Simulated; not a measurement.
# ZrPt₃: what symmetry allows forces and stress to be

```
CELL_PARAMETERS angstrom
4.40991 0.00000 0.13825
0.00000 3.99459 0.00000
0.13825 0.00000 4.10703
ATOMIC_POSITIONS crystal
Zr 0.00000 0.00105 0.00000
Pt 0.00000 0.49890 0.50000
Pt 0.50000 0.01060 0.50000
Pt 0.50000 0.48945 0.00000
```

Theory: DFT PBE, scalar-relativistic, plane waves, PAW.

Cutoff 420 eV; k points 8×10×10 on the computed 4-atom cell (Γ-centred); Gaussian smearing, width 0.10 eV; no spin polarisation.

This distorted cell has space group P2, with 2 operations.

Without a calculation: in which directions can each atom feel a force?

A force must be left unchanged by every operation that keeps its atom in place, so it lies in the space that those operations leave fixed. Atoms that the group maps onto each other feel forces of one size.
```json
{"atom": "Zr1", "site symmetry": "2", "operations at the site": "2", "equivalent to atom": "1", "allowed force (Cartesian)": "along (0.00, 1.00, 0.00)"}
{"atom": "Pt2", "site symmetry": "2", "operations at the site": "2", "equivalent to atom": "2", "allowed force (Cartesian)": "along (0.00, 1.00, 0.00)"}
{"atom": "Pt3", "site symmetry": "2", "operations at the site": "2", "equivalent to atom": "3", "allowed force (Cartesian)": "along (0.00, 1.00, 0.00)"}
{"atom": "Pt4", "site symmetry": "2", "operations at the site": "2", "equivalent to atom": "4", "allowed force (Cartesian)": "along (0.00, 1.00, 0.00)"}
```

That leaves 4 independent force components of 12, tied by 1 condition that the forces sum to zero, so 3 remain. A relaxation in this cell that keeps the symmetry moves the atoms in these directions alone.

And the stress tensor?

It must be invariant under the point group, which leaves 4 independent components: yz, xy vanish.

Do the computed values obey this?

Yes. Forces (eV/Å):
```
Zr1  0.000 -0.046  0.000
Pt2  0.000  0.099  0.000
Pt3  0.000 -0.523  0.000
Pt4  0.000  0.470  0.000
```

Stress (GPa, compression positive, xx yy zz yz xz xy): -21.39 -10.06 -10.24 0.00 -2.58 0.00. The program imposes the same operations on density, forces and stress, so this confirms the analysis and is no independent test of the calculation.

Spin–orbit coupling is left out, which can shift energies with elements as heavy as these.

Timing: the PBE single point behind this (4 atoms in its input) took 35 s of wall time on one thread (processor not recorded). Command: `dft run input.yaml --threads 1 --pin off --max-ram 1331MiB --backend cpu --events-out ev --progress --plain --runs-dir out`. The program was a development build.
